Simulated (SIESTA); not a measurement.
**AlAs under changes of volume**

One of the cells (22.675 Å³/atom); the others are scaled copies at fixed shape and fractional positions:

```
As Al
1.0
     0.00000    2.83040    2.83040
     2.83040    0.00000    2.83040
     2.83040    2.83040    0.00000
As Al
1 1
Direct
  0.75000 0.75000 0.75000
  0.00000 0.00000 0.00000
```

* Program: SIESTA 5.4.2
* Functional: LDA
* Potentials or basis: PseudoDojo 0.4 standard (LDA files)
* Basis: DZP (energy shift 0.003 Ry; two zetas on semicore shells)
* Grid cutoff: 500 Ry
* Energy shift: 0.003 Ry
* k mesh: 8 × 8 × 8
* Occupations: fermi-dirac, width 0.05 eV
* Spin: no spin polarisation

```tsv
volume (Å³/atom)	energy over the lowest point (meV/atom)	pressure (GPa)	gap on the mesh (eV)
21.314	?	?	?
21.768	6.35	2.8	1.41
22.221	0.86	1.1	1.44
22.675	0.00	-0.5	1.47
23.128	3.34	-1.9	1.50
23.582	10.55	-3.1	1.52
24.035	21.20	-4.3	1.54
```

Problem. What does the run at 21.314 Å³/atom give?

Solution. Energy over the lowest point 17.02 meV/atom; pressure 4.7 GPa; gap on the mesh 1.38 eV.

Worked out: A Birch-Murnaghan fit of order 3 (a polynomial in V^(-2/3)) to the other rows has its minimum at 22.53 Å³/atom with B0 = V·E''(V) = 76 GPa and B' = 3.7. It gives 16.97 meV/atom at 21.314 Å³/atom, against the run's 17.02, and -dE/dV = 4.7 GPa, against 4.7. A straight line through the other rows of the gap, of slope 1.33 eV per unit of ln V, extrapolates to 1.39 eV, against the run's 1.38.

Energies are extrapolated to zero smearing.

Caveats: the basis of atomic orbitals isn't converged, which shifts pressures, moduli and gaps.

A mesh can miss the band edges. Spin-orbit coupling on As is left out.

Time and hardware: 7 timed runs behind this (LDA single point; inputs of 2 atoms) needed 23 to 27 s of wall time each (median 25 s), on one thread of AMD EPYC 9R45 (Zen 5). Launch command of the longest: `siesta AlAs.fdf > AlAs.out 2>&1`. The hosts were shared with other jobs.
